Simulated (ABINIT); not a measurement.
Crystal: TiClO.

```
Ti Cl O
1.0
     3.38000    0.00000    0.00000
     0.00000    3.79000    0.00000
     0.00000    0.00000    8.03000
Ti Cl O
2 2 2
Direct
  0.50000 0.00000 0.87800
  0.00000 0.50000 0.12200
  0.00000 0.00000 0.68000
  0.50000 0.50000 0.32000
  0.00000 0.00000 0.06500
  0.50000 0.50000 0.93500
```

Base run:

```yaml
Program: ABINIT 10.8.3 (patched build)
Functional: LDA
Potentials_or_basis: PseudoDojo NC SR LDA v0.4.1 standard
Cutoff: 1143 eV
k_mesh: 6 × 5 × 3
Occupations: fermi-dirac, width 0.05 eV
Spin: no spin polarisation
```

Its results: band gap on the k mesh none (metal or under the smearing width); pressure -5.5 GPa; largest force 1.898 eV/Å.

Task: The run is repeated on the same cell with these changes: functional from LDA to PBEsol; potentials or basis from PseudoDojo NC SR LDA v0.4.1 standard to PseudoDojo NC SR PBEsol v0.4.1 standard; cutoff from 1143 eV to 1034 eV. What comes out?

Result: Band gap on the k mesh none (metal or under the smearing width); pressure -2.2 GPa; largest force 1.803 eV/Å.

Caveats: the cell's inner coordinates are idealised or old, which leaves forces on the atoms; semilocal functionals often make such compounds metallic where correlation or magnetic order opens a gap, which also shifts bond lengths; this functional lacks dispersion, which binds the layers, so the pressure and a relaxed spacing across them are unreliable (some runs).

Wall-clock times with 6 atoms in the input: PBEsol single point, 5.7 min on 4 MPI ranks of Intel Xeon Platinum 8488C (Sapphire Rapids); LDA single point, 12 min on one thread of Arm Neoverse V1. Launch command of the longer: `abinit run.abi > log 2>&1`. The times give a sense of scale, and aren't a controlled comparison. The hosts were shared, so the times are rough.
